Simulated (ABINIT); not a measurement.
Input of an ABINIT 10.8.3 (patched build) run:

run.abi

```
# Pseudopotentials
pp_dirpath "./"
pseudos "Ta.GGA_PBE-JTH.xml, Se.GGA_PBE-JTH.xml"

# Structure
acell 3*1.0
rprim
     6.6326508515     0.0000000000     0.0000000000
    -3.3163254259     5.7440441319     0.0000000000
     0.0000000000     0.0000000000    12.4714343589
ntypat 2
znucl 73 34
natom 3
typat 1 2 2
xred
     0.0000000000     0.0000000000     0.0000000000
     0.3333333333     0.6666666667     0.2466072700
     0.6666666667     0.3333333333     0.7533927300

# Plane-wave basis
ecut 19.0
pawecutdg 38.0

# k points
kptopt 1
ngkpt 4 4 2
nshiftk 1
shiftk 0.0 0.0 0.0

# Exchange and correlation
ixc 11

# Bands and occupations
nband 17
occopt 3
tsmear 0.05 eV

# SCF cycle
nstep 100
tolvrs 1.0e-9

# Output
iomode 3
prtwf 0
prteig 0
prtebands 0
enunit 2
prtvol 2
prtden 1
prtvha 1
prtvclmb 1
prtpot 1
```

Potentials or basis: JTH PAW PBE v2.0.

The run is started by

```bash
$ abinit run.abi > log 2>&1
```

Problem. Estimate the pressure.

Solution. 1.2 GPa.

Problem. What does it give for the band gap on the k mesh?

Solution. None (metal or under the smearing width).

Forces on the atoms (eV/Å):
```
Ta   0.000  0.000  0.000
Se   0.000  0.000  0.296
Se   0.000  0.000 -0.296
```

Caveat: the k mesh is coarse (spacing up to 0.52 Å⁻¹), so the values aren't converged; this functional lacks dispersion, which binds the layers, so the pressure and a relaxed spacing across them are unreliable. The run has no spin-orbit coupling, so splittings on Ta are missing.

Cost: the PBE single point behind this (3 atoms in its input) took 20 s of wall time on one thread of Intel Xeon at 2.7 GHz. The host was shared with other jobs.
